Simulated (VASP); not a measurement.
Crystal: Al2O3.

```xyz
5
Lattice="2.8843 0.0000 0.0000 -1.4422 2.4979 0.0000 0.0000 0.0000 9.3368" Properties=species:S:1:pos:R:3 pbc="T T T"
Al    0.0000    0.0000    7.9363
Al    0.0000    0.0000    1.4004
O     0.0000    1.6653    7.2610
O     1.4422    0.8326    0.0000
O     0.0000    1.6653    2.0757
```

Measurements of this composition are mostly on another form, of space group No. 167.

```yaml
Program: VASP 6.6.1
Task: single point
Functional: LDA
Potentials_or_basis: VASP PAW LDA potentials, release 64 (Al, O)
Cutoff: 900 eV
k_mesh: 13 × 13 × 4
Occupations: gaussian, width 0.05 eV
Spin: no spin polarisation
```

On this cell: pressure -6.3 GPa; largest force 0.505 eV/Å; band gap on the k mesh 4.74 eV, indirect (least direct gap 5.00 eV).

The same run follows on a disturbed copy (grid = ENCUT=900 k=13x13x4 ISMEAR=0 SIGMA=0.05 PREC=Accurate EDIFF=1e-08 LREAL=False ADDGRID=False LASPH=True; atoms moved at random, drawn with an rms of 0.1 Å):

```
Al O
1.0
     2.88432    0.00000    0.00000
    -1.44216    2.49790    0.00000
     0.00000    0.00000    9.33675
Al O
2 3
Direct
  0.02017 0.00154 0.84596
  0.98938 0.01169 0.14697
  0.35939 0.69699 0.77844
  0.67209 0.33569 0.00068
  0.29654 0.62541 0.21188
```

Question: What changes?

Answer: The energy moves by +56.1 meV/atom; pressure -1.6 GPa; largest force 3.670 eV/Å; band gap on the k mesh 4.80 eV, indirect (least direct gap 5.10 eV).

Forces on the atoms (eV/Å):
```
Al  -0.475  1.132  1.138
Al  -0.065 -3.230 -1.337
O    0.546 -1.254 -0.304
O   -0.133 -0.096 -0.751
O    0.127  3.447  1.253
```

Stress tensor (GPa, compression positive):
```
-4.56 -0.52 -0.68
-0.52  0.76  7.98
-0.68  7.98 -0.93
```

Caveats: an odd mesh through Γ misses points on the zone boundary, where band edges often lie.

Timing: of two timed runs behind this (LDA single point; inputs of 5 atoms), the shorter needed 2 min of wall time and the longer 10 min, on one MPI rank of AMD EPYC 9R45 (Zen 5). Launch command: `mpirun -np 1 vasp_std > vasp.out`. The hosts were shared with other jobs, which can slow a run.
